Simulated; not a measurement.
KFeN: convergence with smearing width

Input of the first run (smearing width 0.3 eV); the others differ in this setting and in those tied to it:

The input input.yaml:

```yaml
crystal:
  lattice:
    - [1.5408392697, 0.8896039671, 5.5102646925]
    - [-1.5408392697, 0.8896039671, 5.5102646925]
    - [0.0, -1.7792079342, 5.5102646925]
  atoms:
    - { symbol: Fe, position: [0.551764, 0.538483, 0.525411], spin: 3.0 }
    - { symbol: K, position: [0.036422, 0.017192, 0.029761] }
    - { symbol: "N", position: [0.231678, 0.227752, 0.223954] }
hamiltonian:
  xc: pbe
  pseudopotentials: { kind: paw }
magnetization:
  spin_polarized: true
kpoints:
  mp_grid: { grid: [7, 7, 7] }
scf:
  occupations: { method: gaussian, width: 0.3 }
output:
  forces: true
  stress: true
  eigenvalues: true
```

Potentials or basis: built-in PAW.

Run with:

```sh
$ dft run input.yaml --threads 2 --pin off --max-ram 5632MiB --backend cpu --events-out ev --progress --plain --runs-dir out
```

The cell isn't the ideal one: atoms moved at random, drawn with an rms of 0.05 Å.

The cell comes from a database or a generator and needn't be the stable form of this composition.

Hardware: 2 threads of Intel(R) Xeon(R) 6975P-C (Granite Rapids) (shared host).

| smearing width | energy less the tightest run, at zero smearing (meV/atom) | pressure (GPa) | largest force (eV/Å) | SCF cycles | CPU time (s) | peak memory (GiB) |
| --- | --- | --- | --- | --- | --- | --- |
| 0.3 eV | 2.56 | 0.86 | 0.643 | 14 | 22 | 0.63 |
| 0.2 eV | 0.54 | 0.76 | 0.654 | 15 | 24 | 0.63 |
| 0.15 eV | 0.10 | 0.74 | 0.657 | 15 | 24 | 0.6 |
| 0.1 eV | 0.00 | 0.74 | 0.658 | 14 | 23 | 0.64 |
| 0.05 eV | 0.00 | 0.74 | 0.658 | 14 | 24 | 0.63 |
| 0.025 eV | 0.00 | 0.74 | 0.658 | 15 | 26 | 0.61 |
| 0.01 eV | 0.00 | 0.74 | 0.658 | 14 | 27 | 0.63 |
| 0.005 eV | 0.00 | 0.74 | 0.658 | 14 | 25 | 0.64 |

Against the tightest run, the energy stays within 1 meV/atom from 0.2 eV on; the pressure stays within 0.1 GPa from 0.2 eV on; the largest force stays within 0.005 eV/Å from 0.2 eV on. The tightest run that finished is the yardstick and may itself not be fully converged.

Caveat, for the tightest run too: the starting moments collapsed, and a magnetic state may lie lower; odd divisions of the mesh miss points on the zone boundary, where band edges often lie, so the gap on the mesh can be too wide; the starting moments weren't kept.
